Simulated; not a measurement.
A plane-wave DFT run (scalar-relativistic PAW potentials unless the input names others): input and command.

```yaml
crystal:
  lattice:
    - [3.481076885, 0.0, 0.0]
    - [0.0, 3.481076885, 0.0]
    - [0.0, 0.0, 3.481076885]
  atoms:
    - { symbol: Fe, position: [0.0, 0.0, 0.0], spin: 3.18 }
    - { symbol: Ni, position: [0.0, 0.5, 0.5], spin: 0.75 }
    - { symbol: Ni, position: [0.5, 0.5, 0.0], spin: 0.75 }
    - { symbol: Ni, position: [0.5, 0.0, 0.5], spin: 0.75 }
basis:
  ecutwfc: 420
kpoints:
  mp_grid: { grid: [0, 12, 12] }
hamiltonian:
  xc: pbe
scf:
  occupations: { method: gaussian, width: 0.1 }
  max_iter: 75
output:
  forces: true
  eigenvalues: true
  stress: true
magnetization:
  spin_polarized: true
```

```bash
dft run input.yaml --threads 1 --pin off --max-ram 2560MiB --backend cpu --events-out ev --progress --plain --runs-dir out
```

Problem. What will the program do with this input?

Solution. The program refuses it, because of a mesh with a zero (kpoints.mp_grid.grid: [12, 12, 12] → [0, 12, 12]). With the sound run's settings it is accepted.

Abridged log:
```
Error: invalid value for `kpoints.mp_grid.grid`: each dimension must be in 1..=255
```